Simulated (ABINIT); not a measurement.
Set up this calculation in ABINIT 10.8.3 (patched build), as the native input.

- Task: single point
- Functional: PBE
- Potentials or basis: JTH PAW PBE v2.0
- Cutoff: 544 eV
- k mesh: 3 × 3 × 3
- Occupations: fermi-dirac, width 0.05 eV
- Spin: collinear spin, ferromagnetic start
- Starting moments: [1.0, 0.0] μB
- Fine-grid cutoff: 1088.46 eV
- Exchange and correlation inside the PAW spheres: full angular mesh (pawxcdev 0, this build's default; the released program takes 1)

The system is CeSb.

```
Ce Sb
1.0
     0.00000    3.19950    3.19950
     3.19950    0.00000    3.19950
     3.19950    3.19950    0.00000
Ce Sb
1 1
Direct
  0.00000 0.00000 0.00000
  0.50000 0.50000 0.50000
```

The input as run:

run.abi

```
# Pseudopotentials
pp_dirpath "./"
pseudos "Ce.GGA_PBE-JTH.xml, Sb.GGA_PBE-JTH.xml"

# Structure
acell 4.5247762928 4.5247762928 4.5247762928 Angstrom
rprim
     0.0000000000     0.7071067812     0.7071067812
     0.7071067812     0.0000000000     0.7071067812
     0.7071067812     0.7071067812     0.0000000000
ntypat 2
znucl 58 51
natom 2
typat 1 2
xred
     0.0000000000     0.0000000000     0.0000000000
     0.5000000000     0.5000000000     0.5000000000

# Plane-wave basis
ecut 20.0
pawecutdg 40.0

# k points
kptopt 1
ngkpt 3 3 3
nshiftk 1
shiftk 0.0 0.0 0.0

# Exchange and correlation
ixc 11

# Bands and occupations
nband 21
occopt 3
tsmear 0.05 eV

# Spin
nsppol 2
spinat
     0.0000000000     0.0000000000     1.0000000000
     0.0000000000     0.0000000000     0.0000000000

# SCF cycle
nstep 100
tolvrs 1.0e-9

# Output
iomode 3
prtwf 0
prteig 0
prtebands 0
enunit 1
prtden 1
prtvha 1
prtvclmb 1
prtpot 1
```

Potentials or basis: JTH PAW PBE v2.0.

Command:

```sh
$ abinit run.abi > log 2>&1
```

It gave:

| Item | Value |
| --- | --- |
| Pressure | -1.0 GPa |
| Band gap on the k mesh | none (metal or under the smearing width) |
| Net moment | 0.56 μB per cell |
| Site moments | Ce +0.61; Sb -0.03 μB |
| Valence electrons inside the program's atomic spheres | Ce 8.94; Sb 12.59 |

Caveat: the k mesh is coarse (spacing up to 0.57 Å⁻¹), so the values aren't converged; the magnetic or orbital state may not be the lowest; small starting moments can end in a higher magnetic state in this program; spin-orbit coupling is left out, which moves the levels of the heavy elements; without U or exact exchange the f levels are misplaced, which can close gaps and shift moments and volumes.

It took 54 s on 1 thread of Arm Neoverse V1, with other jobs on the host, peak memory 0.19 GiB.
